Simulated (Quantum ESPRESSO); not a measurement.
TiAu:

```
Au Ti
1.0
     2.98648    0.00000    0.00000
    -1.49324    2.58636    0.00000
     0.00000    0.00000    4.55402
Au Ti
1 1
Cartesian
  -0.0238 1.6998 2.2946
  0.0233 0.0347 -0.0276
```

The cell comes from a database or a generator and needn't be the stable form of this composition.

The cell isn't the ideal one: atoms moved at random, drawn with an rms of 0.05 Å.

Base run:

| Quantity | Value |
| --- | --- |
| Program | Quantum ESPRESSO 7.5 |
| Functional | PBE |
| Potentials or basis | SSSP 1.3 efficiency PBE |
| Cutoff | 816 eV |
| Density cutoff | 5987 eV |
| k mesh | 10 × 10 × 6 |
| Occupations | fermi-dirac, width 0.05 eV |
| Spin | no spin polarisation |

Its results: band gap on the k mesh none (metal or under the smearing width); pressure -1.3 GPa; largest force 0.302 eV/Å.

Question: The run is repeated on the same cell with these changes: functional from PBE to PBEsol; potentials or basis from SSSP 1.3 efficiency PBE to GBRV 1.5 PBEsol; cutoff from 816 eV to 612 eV; density cutoff from 5987 eV to 4898 eV; valence electrons from 31 to 23. What comes out?

Answer: Band gap on the k mesh none (metal or under the smearing width); pressure -7.3 GPa; largest force 0.277 eV/Å.

Wall time of the runs with 2 atoms in the input: PBEsol single point, 77 s on 2 MPI ranks of Arm Neoverse V2; PBE single point, 5.9 min on one thread of Arm Neoverse V1. Launch command of the longer: `OMP_NUM_THREADS=1 pw.x -in pw.in > pw.out`. This isn't a like-for-like benchmark. The hosts were shared with other jobs.
